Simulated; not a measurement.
**Computed properties of BaGe**

```yaml
crystal:
  lattice:
    - [2.52850, -5.97100, 0.00000]
    - [2.52850, 5.97100, 0.00000]
    - [0.00000, 0.00000, 4.29900]
  atoms:
    - { symbol: Ba, position: [0.86000, 0.14000, 0.75000] }
    - { symbol: Ba, position: [0.14000, 0.86000, 0.25000] }
    - { symbol: Ge, position: [0.56400, 0.43600, 0.75000] }
    - { symbol: Ge, position: [0.43600, 0.56400, 0.25000] }
```

Atoms are numbered in the order listed.

The cell is COD entry 2311050, as deposited and not checked against the literature; nothing was relaxed.

No spin–orbit coupling, which matters for the heavy atoms here.

Levels of theory: DFT, PBE, all-electron LAPW, scalar-relativistic; DFT, PBE, PAW with the program's default frozen-core files, scalar-relativistic.

For LAPW: a Γ-centred 7×7×8 k mesh, Fermi–Dirac smearing of 0.05 eV, basis error target 0.5 meV/atom, no spin polarisation. PAW takes a cutoff of 420 eV at this cell. The runs share mesh, smearing and spin set-up. Values come from LAPW unless marked.

```
Pressure at this cell                                                                                                  : 9.4 kbar
Band gap                                                                                                               : none at this level of theory (metallic, semimetallic, or a small gap that the functional closes)
Stress xx, yy, zz (compression positive)                                                                               : 0.71, 1.32, 0.80 GPa
Largest force                                                                                                          : 0.125 eV/Å on Ge3
Density of states at the Fermi level (0.2 eV bin)                                                                      : 0.67 states/eV per cell
Löwdin charges (with 0.88 e of the cell spilling out of the atomic basis, so their sizes and signs hang on that basis) : Ba1 1.58, Ge3 -1.14 e
Bader charges (from the PAW run)                                                                                       : Ba1 +1.04, Ge3 -1.04 e
Volume per atom                                                                                                        : 32.45 Å³
```

Of two timed runs behind this (inputs of 4 atoms), the shorter took 61 s of wall time and the longer 4.9 min, on one thread (processor not recorded). The program was a development build.
